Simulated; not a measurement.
# Bands of MnCl₂

```yaml
crystal:
  lattice:
    - [1.84300, 1.06406, 5.82333]
    - [-1.84300, 1.06406, 5.82333]
    - [0.00000, -2.12811, 5.82333]
  atoms:
    - { symbol: Mn, position: [0.00000, 0.00000, 0.00000] }
    - { symbol: Cl, position: [0.25000, 0.25000, 0.25000] }
    - { symbol: Cl, position: [0.75000, 0.75000, 0.75000] }
```

Atom numbers follow the list: Mn1, Cl2, Cl3.

The cell is COD entry 9009130, as deposited and not checked against the literature; nothing was relaxed. Its inner coordinates are ideal values, not refined ones.

Semilocal functionals without U often leave such compounds metallic or with too small a gap, and the real magnetic order may differ.

Other magnetic orders may lie lower; this is the state that the run reached.

Theory: DFT, PBE, all-electron LAPW, scalar-relativistic.

Sampling and basis: a Γ-centred 11×11×11 k mesh, Fermi–Dirac smearing of 0.05 eV, basis error target 1 meV/atom, spin-polarised from start moments Mn1 4 μB, ending with a cell moment of 5.00 μB.

Points in fractions of the reciprocal vectors of this cell: Γ (0, 0, 0), T (0.5, 0.5, 0.5), H2 (0.811, 0.189, 0.5), H0 (0.5, -0.189, 0.189), L (0.5, 0, 0), S0 (0.344, -0.344, 0), S2 (0.656, 0, 0.344), F (0.5, 0, 0.5). The path joins them by straight lines in the order Γ–T–H2–H0–L–Γ–S0–S2–F; legs that retrace an earlier one aren't tabulated. Energies are in eV from the top of the valence band.

Q: Is there a gap, and where are the band edges?

A: 1.71 eV, direct at F (0.5, 0, 0.5).

Q: List the levels between -5 and 5 eV at the symmetry points.

A: 
Γ spin-up: -3.73 (×2), -2.03 (×2), -1.85 (×2), -1.68, -1.62, -0.11 (×2), 3.28
Γ spin-down: -4.67, -2.66 (×2), -1.71 (×2), -1.48, 2.15 (×2), 2.37, 3.06 (×2), 4.10
T spin-up: -4.38, -3.69 (×2), -2.92, -2.02 (×2), -1.99 (×2), -1.62, -0.02 (×2), 4.54
T spin-down: -3.78, -2.80, -2.56 (×2), -1.85 (×2), 2.16 (×2), 2.28, 3.10 (×2)
H2 spin-up: -4.65, -4.39, -4.05, -3.70, -3.29, -2.98, -1.83, -1.57, -1.54, -0.40, -0.29
H2 spin-down: -4.23, -4.00, -3.55, -3.21, -2.53, -2.45, 2.38, 2.49, 2.61, 3.16, 3.21
H0 spin-up: -4.65, -4.39, -4.05, -3.70, -3.29, -2.98, -1.83, -1.57, -1.54, -0.40, -0.29
H0 spin-down: -4.23, -4.00, -3.55, -3.21, -2.53, -2.45, 2.38, 2.49, 2.61, 3.16, 3.21
L spin-up: -4.96, -4.15, -3.79, -3.69, -3.03, -2.69, -1.99, -1.76, -1.59, -0.35, -0.23
L spin-down: -4.44, -3.93, -3.01, -2.84, -2.73, -2.50, 1.88, 2.67, 2.73, 3.16, 3.30
S0 spin-up: -4.62, -4.28, -4.19, -3.65, -3.33, -3.03, -1.84, -1.56, -1.55, -0.40, -0.31
S0 spin-down: -4.21, -3.82, -3.78, -3.17, -2.58, -2.46, 2.39, 2.55, 2.56, 3.15, 3.22
S2 spin-up: -4.62, -4.28, -4.19, -3.65, -3.33, -3.03, -1.84, -1.56, -1.55, -0.40, -0.31
S2 spin-down: -4.21, -3.82, -3.78, -3.17, -2.58, -2.46, 2.39, 2.55, 2.56, 3.15, 3.22
F spin-up: -4.46, -3.57, -3.31, -2.90, -2.66, -2.08, -1.76, -1.61, -0.05, 0.00, 4.34
F spin-down: -4.79, -4.24, -2.72, -2.51, -2.48, -2.30, 1.71, 2.67, 2.73, 3.26, 3.43

Kohn–Sham gaps of semilocal functionals usually fall short of measured ones.

The run behind this (3 atoms in its input) took 79 s (wall time) on one thread (processor not recorded). The program was a development build.
